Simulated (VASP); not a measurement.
CoH:

```xyz
2
Lattice="0.0000 1.8430 1.8430 1.8430 0.0000 1.8430 1.8430 1.8430 0.0000" Properties=species:S:1:pos:R:3 pbc="T T T"
Co    0.0000    0.0000    0.0000
H     1.8430    1.8430    1.8430
```

The cell comes from a database or a generator and needn't be the stable form of this composition.

| Item | Value |
| --- | --- |
| Program | VASP 6.6.1 |
| Task | single point |
| Functional | PBE |
| Potentials or basis | VASP PAW PBE potentials, release 64 (Co, H) |
| Cutoff | 520 eV |
| k mesh | 12 × 12 × 12 |
| Occupations | fermi-dirac, width 0.05 eV |
| Spin | collinear spin, ferromagnetic start |
| Starting moments | [2.0, 0.0] μB |

On this cell: pressure 2.3 GPa; largest force zero by symmetry; net moment 1.16 μB per cell; site moments Co +1.20; H -0.01 μB; band gap on the k mesh none (metal or under the smearing width).

The same run follows on a disturbed copy (atoms moved at random, drawn with an rms of 0.05 Å):

```
Co H
1.0
     0.00000    1.84296    1.84296
     1.84296    0.00000    1.84296
     1.84296    1.84296    0.00000
Co H
1 1
Direct
  0.01311 0.99028 0.98478
  0.50611 0.50795 0.50330
```

**Question.** What does the disturbed cell give?

**Answer.** The energy (extrapolated to zero smearing) moves by +2.4 meV/atom; pressure 2.6 GPa; largest force 0.136 eV/Å; net moment 1.16 μB per cell; site moments Co +1.20; H -0.01 μB; band gap on the k mesh none (metal or under the smearing width).

Forces in eV/Å, atoms in the order of the input:
```
Co   0.126  0.038  0.035
H   -0.126 -0.038 -0.035
```

Stress tensor (GPa, compression positive):
```
 3.15 -0.03 -0.03
-0.03  2.39 -0.01
-0.03 -0.01  2.37
```

Run times: of two timed runs behind this (PBE single point; inputs of 2 atoms), the shorter took 17 s of wall time and the longer 3.2 min, on one MPI rank of AMD EPYC 9R45 (Zen 5). Launch command: `mpirun -np 1 vasp_std > vasp.out`. The hosts were shared with other jobs, which can slow a run.
